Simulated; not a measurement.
CeCoSi3: single point with PBE

The system is CeCoSi3.

```xyz
5
Lattice="-1.9833 1.9833 4.9999 1.9833 -1.9833 4.9999 1.9833 1.9833 -4.9999" Properties=species:S:1:pos:R:3 pbc="T T T"
Ce    0.0000    0.0000    0.0000
Co    1.9833    0.0000    2.5000
Si    0.0000    1.9833    2.5000
Si    0.0000    0.0000    3.7994
Si    0.0000    0.0000    6.2004
```

The cell comes from a database or a generator and needn't be the stable form of this composition.

| Item | Value |
| --- | --- |
| Program | unnamed code |
| Task | single point |
| Functional | PBE |
| Potentials or basis | built-in PAW |
| Cutoff | 420 eV (not typed: the program's choice for these potentials) |
| k mesh | 9 × 9 × 9 |
| Occupations | fermi-dirac, width 0.05 eV |
| Spin | collinear spin, ferromagnetic start |
| Starting moments | [2.5, 3.5, 0.0, 0.0, 0.0] μB |

- Pressure: -0.2 GPa
- Band gap on the k mesh: none (metal or under the smearing width)
- Net moment: 0.30 μB per cell
- Absolute moment: 0.31 μB per cell
- Site moments: Ce +0.24; Co -0.00; Si +0.00 μB

Stress tensor (GPa, compression positive):
```
-0.28  0.00  0.00
 0.00 -0.28  0.00
 0.00  0.00 -0.09
```

Levels at points of the mesh, in eV from the Fermi level:
Spin up:
```
           k point  band 17  band 18  band 19  band 20  band 21  band 22  band 23  band 24  band 25  band 26
(0.00, 0.00, 0.00)    -1.84    -1.67    -1.52    -0.93    -0.19    -0.19     0.45     0.46     0.50     0.50
```
Spin down:
```
           k point  band 17  band 18  band 19  band 20  band 21  band 22  band 23  band 24
(0.00, 0.00, 0.00)    -1.84    -1.65    -1.49    -0.91    -0.08    -0.08     0.57     0.58
```

Wall time 88 s on 2 threads of Intel(R) Xeon(R) Processor @ 2.70GHz, on a shared host, peak memory 0.63 GiB.

Caveat: the magnetic or orbital state may not be the lowest; spin-orbit coupling is left out, which moves the levels of the heavy elements; without U or exact exchange the f levels are misplaced, which can close gaps and shift moments and volumes; the starting moments weren't kept. The state reached can hang on the start; a lower one may exist.
